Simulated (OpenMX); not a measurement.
SnS2 (Berndtite-2T):

```
Sn S
1.0
     3.63900    0.00000    0.00000
    -1.81950    3.15147    0.00000
     0.00000    0.00000    5.86800
Sn S
1 2
Direct
  0.00000 0.00000 0.00000
  0.66667 0.33333 0.75000
  0.33333 0.66667 0.25000
```

Base run:

| Item | Value |
| --- | --- |
| Program | OpenMX 3.8.5 |
| Functional | PBE |
| Potentials or basis | OpenMX 2013 PBE set, Sn7.0-s3p2d1, S7.0-s2p2d1, grid cutoff 500 Ry |
| k mesh | 9 × 9 × 5 |
| Occupations | fermi-dirac, width 0.05 eV |
| Spin | no spin polarisation |

Its results: pressure 6.7 GPa; largest force 0.683 eV/Å.

The run is repeated on the same cell with these changes: potentials or basis from OpenMX 2013 PBE set, Sn7.0-s3p2d1, S7.0-s2p2d1, grid cutoff 500 Ry to OpenMX 2013 PBE set, Sn7.0-s3p2d2f1, S7.0-s3p2d2f1, grid cutoff 500 Ry. What comes out?

Pressure 5.2 GPa; largest force 0.531 eV/Å.

Caveats: this functional lacks dispersion, which binds the layers, so the pressure and a relaxed spacing across them are unreliable; the basis of atomic orbitals isn't converged, which shifts pressures, moduli and gaps.

Cost: of two timed runs behind this (PBE band structure; inputs of 3 atoms), the shorter took 63 s of wall time and the longer 6.6 min, on one thread of Arm Neoverse N1 or Arm Neoverse V2. Launch command: `openmx SnS2.dat -nt 1 > SnS2.std`. The hosts were shared with other jobs.
